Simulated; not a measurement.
# CdTe: energy along a strain

CdTe, P6_3mc, a = 4.583 Å, c = 7.516 Å. This isn't the usual stable structure of the compound. The program: PBEsol, PAW, 420 eV, Γ-centred 6×6×4 mesh on 4 atoms, Gaussian smearing 0.05 eV; no spin polarisation. Cell vectors (Å): 2.291 -3.969 0.000; 2.291 3.969 0.000; 0.000 0.000 7.516. The cell is strained by x per cent times the pattern (1 1 0 0 0 0) in the order xx yy zz yz xz xy (engineering shears), with fractional coordinates held. y is the free energy over the start, V0 = 34.178 Å³/atom.

| x (%) | y (meV/atom) |
| --- | --- |
| -2.00 | ? |
| -1.50 | 5.57 |
| -1.00 | 2.46 |
| -0.50 | 0.63 |
| 0.00 | 0.00 |
| 0.50 | 0.51 |
| 1.00 | 2.11 |
| 1.50 | 4.74 |
| 1.75 | 6.43 |
| 2.00 | 8.35 |

**Question.** Fit y = c1 x + c2 x² + c3 x³ to the other rows, get the stiffness along the pattern, and predict the missing energy.

**Answer.** Least squares on the rows shown. y = −0.1015 x + 2.291 x² − 0.07658 x³. The clamped-ion stiffness p·C·p = 2 × 22.91 eV × 160.2 / 34.178 Å³ = 215 GPa; c1 is there for the stress left in the start, which by itself gives a slope of -0.09 meV/atom per %. At x = -2.00 the fit asked for gives 9.98 meV/atom. The run gave 10.03 meV/atom, so the fit is 0.05 meV/atom too low, a small miss on the scale of the series.

Cost: 10 runs of about 3.1 core-minutes in all, on AMD EPYC 7R13 Processor (Zen 3) (shared hosts).